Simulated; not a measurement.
Quadrupolar parameters in Li₁₅Si₄

The cell is a computed structure from the Materials Project (it need not be an observed phase), taken as it stands.

```cif
data_Li15Si4
_symmetry_space_group_name_H-M 'I-43d'
_symmetry_Int_Tables_number 220
_cell_length_a 10.5560
_cell_length_b 10.5560
_cell_length_c 10.5560
_cell_angle_alpha 90.000
_cell_angle_beta 90.000
_cell_angle_gamma 90.000
loop_
_atom_site_label
_atom_site_type_symbol
_atom_site_symmetry_multiplicity
_atom_site_Wyckoff_symbol
_atom_site_fract_x
_atom_site_fract_y
_atom_site_fract_z
Li1 Li 48 e 0.3479 0.4624 0.1228
Li2 Li 12 b 0.5000 0.2500 0.1250
Si Si 16 c 0.7927 0.2073 0.7073
```

One atom of each set is listed; the run and its k-mesh use a cell of 38 atoms with edges of 9.14, 9.14, 9.14 Å.

Computed with an electronic-structure code: DFT, r2SCAN, plane waves and PAW, scalar-relativistic, 500 eV cutoff, Γ-centred 5×5×5 k-points, Fermi–Dirac smearing 0.05 eV.

V_zz is the principal component of the electric field gradient with the largest magnitude, η = (V_xx − V_yy)/V_zz and C_Q = eQV_zz/h. ν_Q = 3|C_Q|/[2I(2I − 1)].

⁷Li: I = 3/2, Q = -40.10 mb. Q values from Pyykkö, Mol. Phys. 116, 1328 (2018).

```tsv
site	atoms	first shell	C_Q (MHz)	η	ν_Q (MHz)
Li1	24	3 Si at 2.60–2.80 Å, 10 Li at 2.64–3.32 Å	-0.219	0.33	0.109
Li2	6	8 Li at 2.74–2.76 Å, 4 Si at 2.85 Å	0.017	0.00	0.008
```

An axis of threefold or higher order runs through Li2, so V_zz lies along it and η is zero.

Si has no stable isotope with a ground-state quadrupole moment in the table, so these sites are left out.

The run finds no gap above 0.1 eV (a metal, or nearly one), so the gradients can move by 10 % or more with the k-mesh. With these PAW files V_zz is typically within 2 to 3 % of all-electron values, but misses above 10 % occur on Li.

The run took 2.9 min of wall time (2.8 min of CPU time) and 2.4 GiB at its peak, on 1 thread of Intel Xeon Platinum 8259CL CPU @ 2.50GHz (Skylake/Cascade Lake) (x86_64; 32 cores open to the job, memory cap 2.5 GiB, no GPU), a shared host with a load of 0.4 a core.
